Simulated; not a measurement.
The system is Al3Cu2.

```
Cu Al
1.0
     4.09195    0.00000    0.00000
    -2.04598    3.54373    0.00000
     0.00000    0.00000    4.99278
Cu Al
2 3
Direct
  0.66667 0.33333 0.16049
  0.33333 0.66667 0.83951
  0.66667 0.33333 0.65007
  0.33333 0.66667 0.34993
  0.00000 0.00000 0.00000
```

The cell comes from a database or a generator and needn't be the stable form of this composition.

| Property | Result |
| --- | --- |
| Program | unnamed code |
| Task | single point |
| Functional | PBE |
| Potentials or basis | built-in PAW |
| Cutoff | 420 eV (not typed: the program's choice for these potentials) |
| k mesh | 8 × 8 × 6 |
| Occupations | fermi-dirac, width 0.05 eV |
| Spin | no spin polarisation |

On this cell: pressure 3.8 GPa; largest force 0.097 eV/Å; band gap on the k mesh none (metal or under the smearing width).

The same run follows on a disturbed copy (atoms moved at random, drawn with an rms of 0.05 Å):

```xyz
5
Lattice="4.0920 0.0000 0.0000 -2.0460 3.5437 0.0000 0.0000 0.0000 4.9928" Properties=species:S:1:pos:R:3 pbc="T T T"
Cu    2.0618    1.1759    0.8372
Cu   -0.0129    2.3514    4.1992
Al    2.0399    1.1443    3.2696
Al    0.0432    2.3506    1.7494
Al    0.0641    0.0175   -0.0010
```

Q: What changes?

A: The energy (extrapolated to zero smearing) moves by +6.0 meV/atom; pressure 4.1 GPa; largest force 0.599 eV/Å; band gap on the k mesh none (metal or under the smearing width).

Forces in eV/Å, atoms in the order of the input:
```
Cu   0.273  0.080 -0.129
Cu   0.256  0.003 -0.014
Al   0.121  0.155 -0.123
Al  -0.113  0.014  0.192
Al  -0.538 -0.252  0.074
```

Stress tensor (GPa, compression positive):
```
 3.91 -0.50 -0.05
-0.50  4.32 -0.01
-0.05 -0.01  4.04
```

Of two timed runs behind this (PBE single point; inputs of 5 atoms), the shorter took 2.6 s of wall time and the longer 12 s, on 2 threads of Intel Xeon 6975P-C (Granite Rapids). Launch command: `dft run input.yaml --threads 2 --pin off --max-ram 5120MiB --backend cpu --events-out ev --progress --plain --runs-dir out`. The hosts were shared, so the times are rough. The program was a development build.
